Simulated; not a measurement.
# Te2W: further runs on a relaxed guess, part 2 of 2

Aim: for this structure of Te2W, compute bands, density of states and charges and repeat the electronic structure at other levels of theory.

DFT PBE, scalar-relativistic, plane waves, PAW.

### 3 Level of theory: r2SCAN

Input file input.yaml:

```yaml
crystal:
  lattice:
    - [3.5026265355, 0.0, 0.0]
    - [0.0, 6.3207103206, 0.0]
    - [0.0, 0.0, 15.9452306029]
  atoms:
    - { symbol: Te, position: [0.5, 0.6772295426, 0.9149545555] }
    - { symbol: Te, position: [0.0, 0.3227704574, 0.4149545555] }
    - { symbol: Te, position: [0.0, 0.6713136993, 0.6388234697] }
    - { symbol: Te, position: [0.5, 0.3286863007, 0.1388234697] }
    - { symbol: Te, position: [0.5, 0.1783547222, 0.5997791907] }
    - { symbol: Te, position: [0.0, 0.8216452778, 0.0997791907] }
    - { symbol: Te, position: [0.0, 0.1702247205, 0.875909126] }
    - { symbol: Te, position: [0.5, 0.8297752795, 0.375909126] }
    - { symbol: W, position: [0.0, 0.4271135736, 0.0140720622] }
    - { symbol: W, position: [0.5, 0.5728864264, 0.5140720622] }
    - { symbol: W, position: [0.5, 0.0717717716, 0.0006616259] }
    - { symbol: W, position: [0.0, 0.9282282284, 0.5006616259] }
basis:
  ecutwfc: 500
kpoints:
  mp_grid: { grid: [10, 6, 4] }
  band_path:
    path:
      - [[0.0, 0.0, 0.0], [0.5, 0.0, 0.0], [0.5, 0.5, 0.0], [0.0, 0.5, 0.0], [0.0, 0.0, 0.0], [0.0, 0.0, 0.5], [0.5, 0.0, 0.5], [0.5, 0.5, 0.5], [0.0, 0.5, 0.5], [0.0, 0.0, 0.5]]
      - [[0.5, 0.0, 0.0], [0.5, 0.0, 0.5]]
      - [[0.0, 0.5, 0.0], [0.0, 0.5, 0.5]]
      - [[0.5, 0.5, 0.0], [0.5, 0.5, 0.5]]
    npoints: 10
hamiltonian:
  xc: r2scan
scf:
  occupations: { method: gaussian, width: 0.1 }
  n_extra_bands: 30
output:
  forces: true
  stress: true
  eigenvalues: true
  populations: true
  dos: { projected: true, de: 0.02, nscf_kmesh: { grid: [12, 8, 5] } }
  bader: false
  write_density: true
  write_potential: true
  elf: true
  volumetric_format: npy
```

The run is started by

```bash
dft run input.yaml --threads 4 --pin off --max-ram 8192MiB --backend cpu --events-out ev --progress --plain --runs-dir out
```

Log:

```text
Warning: RAYON_NUM_THREADS=4 ignored (pool sized by the plan → 4); use --threads N
scf.n_extra_bands = 30 over 92 filled bands (N_el = 184.0): the run solves 122 bands
Engine: dft, aarch64-unknown-linux-gnu
Pseudopotentials: kind: paw
Pseudopotential: Te, paw, valence charge 16, recommended cutoff 500 eV (meta_gga), Te.paw
Pseudopotential: W, paw, valence charge 14, recommended cutoff 500 eV (meta_gga), W.paw
Functional definition: r2SCAN
  parameter k0 = 0.174
  parameter k1 = 0.065
  parameter a1 = 4.9479
  exchange = r2scan_x(k0 = k0, k1 = k1, a1 = a1)
  correlation = r2scan_c
Crystal: 12 atoms, lattice volume = 353.013 Å³
Basis set: ecut = 500 eV, 8949 PW (Γ), exchange–correlation on 108×192×480 points (64 copies of the dense FFT grid, shifted against one another)
Bands: 122, of which v1, the nominal top of the filled ones, is band 92 counted from 1 (91 counted from 0)
Symmetry: 4 space group operations
Space group: Pmn21 (ITA 31), of the structure as read, at distance tolerance 7.1e-5 Å
k-points: 72 of 240 (time reversal used)
Non-local potential: Te, projectors of the file, l = 0: 2, l = 1: 2, l = 2: 2, l = 3: 2
Non-local potential: W, projectors of the file, l = 0: 3, l = 1: 2, l = 2: 2, l = 3: 1
PAW form: soft (Blöchl's): semilocal exchange-correlation on the pseudo side does not see the compensation charge
PAW frozen core: Te, regenerated for the run's functional (the file was generated under x = pbe(κ = 0.804, μ = 0.2195149727645171), c = pbe(β = 0.06672455060314922))
PAW frozen core: W, regenerated for the run's functional (the file was generated under x = pbe(κ = 0.804, μ = 0.2195149727645171), c = pbe(β = 0.06672455060314922))
PAW one-centre angular grid: Te, 590 points (default); XC on 160 Gauss nodes
PAW one-centre angular grid: W, 590 points (default); XC on 160 Gauss nodes
Initial density: superposition of atomic densities (neutral atoms: chi_scale 0, normalization atom), corrected by the library's trained network
Initial wavefunctions: pseudopotential atomic-orbital guess
Functional: x = r2scan, c = r2scan; τ floored in thin density (d = 2e-4 eV/Å³)
SCF iter   1: F=—  HF=-97548.933014 eV  |F-HF|=—  |Δ(HF+E_count)|=         —  Δρ=5.15e-3  dr2=6.19e-2  dr2_τ=1.60e-1  ethr=1.77e-3  ⟨swp⟩=6.2  Hψ=38303  notcnv=0  defer=535
preconditioner: auto → LDOS  [metal: Δε(μ)=0.036 eV  Ē_g=9.343 eV  σ=0.100 eV  W_gap=0.20  n_scr=94 (ndim 8)  ℏωp=16.8 eV  f_vac=0.152  D(μ)=1.34/eV (n_scr^D=4)  β→1.0]
SCF iter   2: F=—  HF=-97549.192981 eV  |F-HF|=—  |Δ(HF+E_count)|=   2.60e-1  Δρ=2.32e-3  dr2=1.06e-1  dr2_τ=1.51e-3  ethr=3.37e-5  ⟨swp⟩=2.1  Hψ=16962  notcnv=0  defer=1694
SCF iter   3: F=—  HF=-97549.191866 eV  |F-HF|=—  |Δ(HF+E_count)|=   1.12e-3  Δρ=2.56e-3  dr2=1.22e-1  dr2_τ=3.07e-3  ethr=3.37e-5  ⟨swp⟩=2.1  Hψ=13036  notcnv=0  defer=1694
SCF iter   4: F=—  HF=-97549.178539 eV  |F-HF|=—  |Δ(HF+E_count)|=   1.33e-2  Δρ=8.05e-4  dr2=1.07e-2  dr2_τ=3.62e-4  ethr=3.37e-5  ⟨swp⟩=2.0  Hψ=9052  notcnv=0  defer=1694
SCF iter   5: F=—  HF=-97549.176710 eV  |F-HF|=—  |Δ(HF+E_count)|=   1.83e-3  Δρ=2.21e-4  dr2=9.64e-4  dr2_τ=4.46e-6  ethr=5.80e-6  ⟨swp⟩=2.0  Hψ=9400  notcnv=0  defer=1694
SCF iter   6: F=—  HF=-97549.176590 eV  |F-HF|=—  |Δ(HF+E_count)|=   1.21e-4  Δρ=5.12e-5  dr2=3.38e-5  dr2_τ=4.18e-7  ethr=5.24e-7  ⟨swp⟩=2.0  Hψ=9119  notcnv=0  defer=1694
SCF iter   7: F=—  HF=-97549.176478 eV  |F-HF|=—  |Δ(HF+E_count)|=   1.11e-4  Δρ=1.58e-5  dr2=1.76e-6  dr2_τ=6.90e-8  ethr=1.84e-8  ⟨swp⟩=2.0  Hψ=11121  notcnv=0  defer=1694
SCF iter   8: F=—  HF=-97549.176479 eV  |F-HF|=—  |Δ(HF+E_count)|=   2.73e-7  Δρ=5.47e-6  dr2=1.51e-7  dr2_τ=1.32e-8  ethr=9.54e-10  ⟨swp⟩=2.0  Hψ=10552  notcnv=0  defer=1694
SCF iter   9: F=-97549.176479 eV  HF=-97549.176479 eV  |F-HF|=6.68e-8  |Δ(HF+E_count)|=   8.39e-8  Δρ=3.03e-6  dr2=9.13e-8  dr2_τ=8.58e-9  ethr=5.43e-11  ⟨swp⟩=17.7  Hψ=71797  notcnv=0
SCF 1 converged in 9 iterations: F = -97549.176479 eV  dr2 = 9.13e-8
NSCF: frozen V_eff on 124 k-points
NSCF: frozen V_eff on 105 k-points
SCF converged after 9 iterations
Free energy (F): -97549.176479 eV
Harris-Foulkes:  -97549.176479 eV  (|F-HF|=6.68e-8)
Internal energy: -97549.169778 eV  (E = F + TS)
E sigma→0 (E₀):  -97549.173128 eV
Entropy (-TS):   -0.006701 eV (-0.558 meV/atom)
Fermi energy:    10.316688 eV
--- Per-component energies (eV) ---
  E_band       = -3045.773646
  E_kinetic    = 3246.304731
  E_local      = -19875.835780  (includes V_loc(G=0)·N_el)
  E_nonlocal   = -2472.692802
  E_hartree    = 10774.741567
  E_xc         = -1915.490579
  E_vxc        = -1929.941427  (∫ρ·V_xc dr)
  E_paw        = -71868.542101  (= ΣΔE_a)
  E_vpaw       = -3671.258189  (= ΣTr[D̂ρ^β])
  E_aug_tail   = -0.000493  (compensation charges beyond the density's cutoff)
  E_vtau       = 108.170787  (kinetic-family band-sum trace: ∫τ·v_τ [+ j·A + Jᵃ·Aᵃ] dr)
  E_ewald      = -15437.581369
  E_core_change = -0.072951  (= ΣΔE_core)
  E_smearing   = -0.006701  (= −TS)
  E_closure    = -0.000000  (closes the sum)
  Σ components = -97549.176479   (vs F -97549.176479, Δ=0.00e0)
--- Forces (eV/Å), atoms counted from 1 ---
  atom   1  Te    -0.00000000    -0.04363290     0.10954917
  atom   2  Te    -0.00000000     0.04363290     0.10954917
  atom   3  Te     0.00000000    -0.00019407    -0.28028428
  atom   4  Te     0.00000000     0.00019407    -0.28028428
  atom   5  Te     0.00000000    -0.04453416    -0.10952130
  atom   6  Te     0.00000000     0.04453416    -0.10952130
  atom   7  Te    -0.00000000    -0.00106786     0.28048031
  atom   8  Te    -0.00000000     0.00106786     0.28048031
  atom   9  W      0.00000000    -0.10040810    -0.00225832
  atom  10  W     -0.00000000     0.10040810    -0.00225832
  atom  11  W     -0.00000000     0.10050987     0.00201019
  atom  12  W      0.00000000    -0.10050987     0.00201019
  max |Σ_I F_I| component: 4.85e-5 eV/Å
--- Stress (GPa, compression-positive) ---
       -0.569889      -0.000000       0.000000
       -0.000000      -0.970948      -0.000000
        0.000000      -0.000000      -1.822885
  P = ⅓ Tr σ = -1.1212 GPa (-11.212 kbar)
--- Band table (eV; the first three rows and the last of 72) ---
  k-point 0: bands = ["-65.7711", "-65.7711", "-65.7322", "-65.7322", "-29.5321", "-29.5321", "-29.5092", "-29.5092", "-29.4380", "-29.4380", "-29.3277", "-29.3277", "-29.3090", "-29.3090", "-29.1058", "-29.1058", "-27.6087", "-27.6086", "-27.6028", "-27.6028", "-27.5894", "-27.5894", "-27.5868", "-27.5868", "-27.5712", "-27.5711", "-27.5647", "-27.5647", "-27.5449", "-27.5448", "-27.5336", "-27.5336", "-27.5327", "-27.5327", "-27.5276", "-27.5275", "-27.3868", "-27.3868", "-27.3860", "-27.3860", "-27.3724", "-27.3724", "-27.3712", "-27.3712", "-27.3147", "-27.3147", "-27.3048", "-27.3048", "-27.2672", "-27.2672", "-27.2647", "-27.2647", "-27.2589", "-27.2589", "-27.2496", "-27.2496", "-3.4112", "-3.3640", "-2.2354", "-2.1461", "-1.3076", "-1.2766", "-1.0747", "-1.0372", "4.0007", "4.0589", "4.2128", "4.5787", "5.2165", "5.3073", "5.9283", "5.9553", "7.0154", "7.4049", "7.5580", "7.5716", "7.6448", "7.6479", "7.8864", "8.2719", "8.5875", "8.6410", "8.7289", "8.9717", "9.0714", "9.4357", "9.5908", "9.6212", "9.9227", "9.9282", "10.2865", "10.3069", "11.4080", "11.5183", "11.5420", "11.5657", "11.7779", "12.2498", "12.4683", "12.7865", "12.8184", "12.8405", "13.7518", "13.8690", "13.8870", "13.9292", "14.0133", "14.0205", "14.7768", "14.8760", "15.0048", "15.2883", "16.1589", "16.2050", "17.0899", "17.1037", "17.1457", "17.3008", "17.6192", "17.6473", "17.8635", "18.4138"]
  k-point 1: bands = ["-65.7711", "-65.7711", "-65.7322", "-65.7322", "-29.5321", "-29.5321", "-29.5092", "-29.5092", "-29.4380", "-29.4380", "-29.3277", "-29.3277", "-29.3090", "-29.3090", "-29.1058", "-29.1058", "-27.6087", "-27.6086", "-27.6028", "-27.6028", "-27.5894", "-27.5894", "-27.5868", "-27.5868", "-27.5712", "-27.5711", "-27.5647", "-27.5647", "-27.5449", "-27.5448", "-27.5336", "-27.5336", "-27.5327", "-27.5327", "-27.5276", "-27.5275", "-27.3868", "-27.3868", "-27.3860", "-27.3860", "-27.3724", "-27.3724", "-27.3712", "-27.3712", "-27.3147", "-27.3147", "-27.3048", "-27.3048", "-27.2672", "-27.2672", "-27.2647", "-27.2647", "-27.2589", "-27.2589", "-27.2496", "-27.2496", "-3.4046", "-3.3713", "-2.2220", "-2.1589", "-1.3040", "-1.2823", "-1.0680", "-1.0418", "4.0087", "4.0498", "4.2595", "4.5164", "5.2265", "5.2916", "5.9467", "5.9617", "7.0664", "7.3421", "7.5599", "7.5696", "7.6453", "7.6474", "7.9428", "8.2244", "8.5781", "8.6241", "8.7527", "8.8897", "9.1766", "9.3988", "9.5953", "9.6169", "9.9324", "9.9363", "10.2893", "10.3037", "11.4169", "11.4883", "11.5455", "11.5622", "11.8575", "12.1873", "12.4930", "12.7047", "12.8214", "12.8371", "13.8302", "13.8802", "13.9030", "13.9214", "13.9936", "14.0065", "14.8446", "14.9335", "15.0275", "15.1896", "16.1944", "16.2757", "16.7496", "16.8244", "17.1413", "17.3862", "17.6100", "17.8740", "18.2255", "18.4853"]
  k-point 2: bands = ["-65.7711", "-65.7711", "-65.7322", "-65.7322", "-29.5321", "-29.5321", "-29.5092", "-29.5092", "-29.4380", "-29.4380", "-29.3277", "-29.3277", "-29.3090", "-29.3090", "-29.1058", "-29.1058", "-27.6087", "-27.6087", "-27.6028", "-27.6028", "-27.5894", "-27.5894", "-27.5868", "-27.5868", "-27.5711", "-27.5711", "-27.5647", "-27.5647", "-27.5449", "-27.5449", "-27.5336", "-27.5336", "-27.5327", "-27.5327", "-27.5276", "-27.5276", "-27.3868", "-27.3868", "-27.3860", "-27.3860", "-27.3724", "-27.3724", "-27.3712", "-27.3712", "-27.3147", "-27.3147", "-27.3048", "-27.3048", "-27.2672", "-27.2672", "-27.2647", "-27.2647", "-27.2589", "-27.2589", "-27.2496", "-27.2496", "-3.3883", "-3.3883", "-2.1901", "-2.1901", "-1.2942", "-1.2942", "-1.0538", "-1.0538", "4.0287", "4.0287", "4.3802", "4.3802", "5.2565", "5.2565", "5.9659", "5.9659", "7.1988", "7.1988", "7.5647", "7.5647", "7.6464", "7.6464", "8.0843", "8.0843", "8.5925", "8.5925", "8.8091", "8.8091", "9.3043", "9.3043", "9.6062", "9.6062", "9.9430", "9.9430", "10.2963", "10.2963", "11.4446", "11.4446", "11.5539", "11.5539", "12.0277", "12.0277", "12.5744", "12.5744", "12.8291", "12.8291", "13.9019", "13.9019", "13.9467", "13.9467", "13.9471", "13.9471", "14.9821", "14.9821", "15.0507", "15.0507", "16.3329", "16.3329", "16.5096", "16.5096", "17.2222", "17.2222", "17.9494", "17.9494", "18.4529", "18.4529"]
  k-point 71: bands = ["-65.7495", "-65.7495", "-65.7494", "-65.7494", "-29.5992", "-29.5992", "-29.5991", "-29.5991", "-29.4054", "-29.4054", "-29.4052", "-29.4052", "-29.1823", "-29.1823", "-29.1822", "-29.1822", "-27.5932", "-27.5932", "-27.5931", "-27.5931", "-27.5852", "-27.5852", "-27.5851", "-27.5851", "-27.5680", "-27.5680", "-27.5679", "-27.5679", "-27.5338", "-27.5338", "-27.5337", "-27.5337", "-27.5288", "-27.5288", "-27.5287", "-27.5287", "-27.3733", "-27.3733", "-27.3733", "-27.3733", "-27.3635", "-27.3635", "-27.3635", "-27.3635", "-27.3155", "-27.3155", "-27.3155", "-27.3155", "-27.2654", "-27.2654", "-27.2654", "-27.2654", "-27.2521", "-27.2521", "-27.2520", "-27.2520", "-1.1908", "-1.1908", "-1.1905", "-1.1905", "-0.6910", "-0.6910", "-0.6910", "-0.6910", "3.8744", "3.8744", "3.8746", "3.8746", "5.2438", "5.2438", "5.2440", "5.2440", "6.4896", "6.4896", "6.4909", "6.4909", "7.6418", "7.6418", "7.6421", "7.6421", "7.7397", "7.7397", "7.7399", "7.7399", "8.3733", "8.3733", "8.3736", "8.3736", "9.2007", "9.2007", "9.2011", "9.2011", "11.8583", "11.8583", "11.8588", "11.8588", "12.4094", "12.4094", "12.4100", "12.4100", "12.8834", "12.8834", "12.8841", "12.8841", "14.2347", "14.2347", "14.2348", "14.2348", "14.4848", "14.4848", "14.4856", "14.4856", "15.5713", "15.5713", "15.5718", "15.5718", "16.7399", "16.7399", "16.7434", "16.7434", "17.8013", "17.8013"]
--- Löwdin populations: 12 sites ---
  site symbol       q [e]
     0     Te     16.0478
     1     Te     16.0478
     2     Te     15.9272
     3     Te     15.9272
     4     Te     16.0478
     5     Te     16.0478
     6     Te     15.9271
     7     Te     15.9271
     8      W     13.7968
     9      W     13.7968
    10      W     13.7966
    11      W     13.7966
  spilling = 0.004963 (of n_electrons = 184.000000)
```

Run time: 11 min. Hardware: 4 threads of Arm Neoverse V1, shared host; peak memory 5.2 GiB.

Per atom:

```csv
atom,Löwdin electrons
Te1,16.05
Te2,16.05
Te3,15.93
Te4,15.93
Te5,16.05
Te6,16.05
Te7,15.93
Te8,15.93
W9,13.80
W10,13.80
W11,13.80
W12,13.80
```

The Löwdin counts miss 0.91 of the 184 electrons, which the atomic orbitals do not span, so they are no charges.

bands.tsv at the labelled points (eV, zero at the Fermi level; the bands nearest the Fermi level):

```tsv
point	band 89	band 90	band 91	band 92	band 93	band 94	band 95	band 96
Γ	-0.39	-0.39	-0.03	-0.01	1.09	1.20	1.23	1.25
X	-1.75	-1.75	-1.71	-1.71	1.61	1.61	1.67	1.67
S	-1.12	-1.12	-1.12	-1.12	1.55	1.55	1.55	1.55
Y	-0.88	-0.88	-0.85	-0.85	0.50	0.50	0.82	0.82
Γ	-0.39	-0.39	-0.03	-0.01	1.09	1.20	1.23	1.25
Z	-0.37	-0.37	-0.02	-0.02	1.13	1.13	1.24	1.24
U	-1.75	-1.75	-1.70	-1.70	1.61	1.61	1.66	1.66
R	-1.12	-1.12	-1.12	-1.12	1.54	1.54	1.54	1.54
T	-0.89	-0.89	-0.85	-0.85	0.51	0.51	0.82	0.82
Z	-0.37	-0.37	-0.02	-0.02	1.13	1.13	1.24	1.24
X	-1.75	-1.75	-1.71	-1.71	1.61	1.61	1.67	1.67
U	-1.75	-1.75	-1.70	-1.70	1.61	1.61	1.66	1.66
Y	-0.88	-0.88	-0.85	-0.85	0.50	0.50	0.82	0.82
T	-0.89	-0.89	-0.85	-0.85	0.51	0.51	0.82	0.82
S	-1.12	-1.12	-1.12	-1.12	1.55	1.55	1.55	1.55
R	-1.12	-1.12	-1.12	-1.12	1.54	1.54	1.54	1.54
```

States per cell in windows of 1 eV, from dos.tsv and pdos.tsv (zero at the Fermi level):

| from | to | total | Te 5p | W 6s | W 5d |
| --- | --- | --- | --- | --- | --- |
| -6 | -5 | 6.42 | 3.85 | 0.71 | 1.38 |
| -5 | -4 | 9.43 | 6.09 | 0.27 | 2.52 |
| -4 | -3 | 10.03 | 6.31 | 0.16 | 2.91 |
| -3 | -2 | 10.08 | 5.53 | 0.07 | 4.10 |
| -2 | -1 | 13.45 | 6.72 | 0.11 | 6.14 |
| -1 | 0 | 4.97 | 2.80 | 0.02 | 1.97 |
| 0 | 1 | 3.17 | 1.41 | 0.03 | 1.61 |
| 1 | 2 | 8.44 | 2.41 | 0.11 | 5.46 |
| 2 | 3 | 11.64 | 3.92 | 0.30 | 6.37 |
| 3 | 4 | 8.19 | 3.65 | 0.22 | 3.44 |
| 4 | 5 | 3.84 | 0.91 | 1.02 | 0.66 |
| 5 | 6 | 6.21 | 0.99 | 1.52 | 0.47 |

Below -6 eV lie 130 or so more states.

Density in a lattice plane of the grid's cell (edges 6.32 and 15.95 Å, at 0.000 of the third edge), which holds Te and W.

Values in e/Å³, 12 rows by 6 columns:
```
 0.31  3.14  0.46  0.15  0.15  0.06
 0.26  2.73  0.31  0.03  0.03  0.02
 0.01  0.03  0.02  0.02  0.06  0.02
 0.04  0.04  0.03  0.35  7.85  0.43
 0.21  0.16  0.06  0.24  0.88  0.43
 5.08  0.23  0.22  0.19  0.22  3.75
 0.19  0.69 16.16  0.41  0.08  0.23
 0.03  0.09  0.28  0.08  0.03  0.07
 0.01  0.01  0.01  0.01  0.01  0.01
 0.12  0.04  0.10  0.05  0.16  0.54
 0.39  0.09  0.30  0.31  0.68 12.66
 0.16  0.24  3.36  4.58  0.18  0.13
```
Columns run along the first of these edges and rows up along the second, over one cell in 6 and 12 even steps from the bottom left corner. Atoms in the plane (fractional): Te at (0.32, 0.41), Te at (0.67, 0.64), Te at (0.82, 0.10), Te at (0.17, 0.88), W at (0.43, 0.01), W at (0.93, 0.50).

ELF in the same plane.

Ten even steps from '0' (0.00) to '9' (0.84):
```
4654323200
6205612101
7306600002
8999400000
0110016730
0000198795
0000261056
2320164266
4220035526
7244654451
3562462216
1550261133
0288880011
0048720000
0000000000
4000000799
8002203767
5113316401
7332864745
3444381223
```
Columns run along the first of these edges and rows up along the second, over one cell in 10 and 20 even steps from the bottom left corner. Atoms in the plane (fractional): Te at (0.32, 0.41), Te at (0.67, 0.64), Te at (0.82, 0.10), Te at (0.17, 0.88), W at (0.43, 0.01), W at (0.93, 0.50).

Both are smooth fields of the valence electrons: close to the nuclei they are not physical.

Outside the cores ELF peaks at 0.88 beside Te, off the lines to its neighbours, 1.4 Å from Te; 0.75 on the Te–W line, 1.3 Å from Te; 0.54 on the W–W line, 1.4 Å from W.

### 4 Comparison of the levels of theory

```
 level  gap (eV)  pressure (GPa)  CPU time  against the first
   PBE      0.00             0.0    29 min                × 1
r2SCAN      0.00            -1.1    46 min              × 1.6
```

All at the geometry relaxed with the first.

### 5 Summary of results

What follows sums up all 2 parts.

| quantity | value |
| --- | --- |
| gap | none (metal) |
| states at the Fermi level | 1.35 per eV per cell |
| gap (r2SCAN) | none (metal) |
| states at the Fermi level (r2SCAN) | 0.60 per eV per cell |

There is no gap at this level. Of the projected weight within 0.25 eV of the Fermi level, the largest part is W 5d (51 %) and Te 5p (47 %). All levels find a metal. At this fixed cell r2SCAN gives -1.1 GPa, so it would relax to a smaller volume. Spin-orbit coupling is left out, which matters for the bands of Te, W.
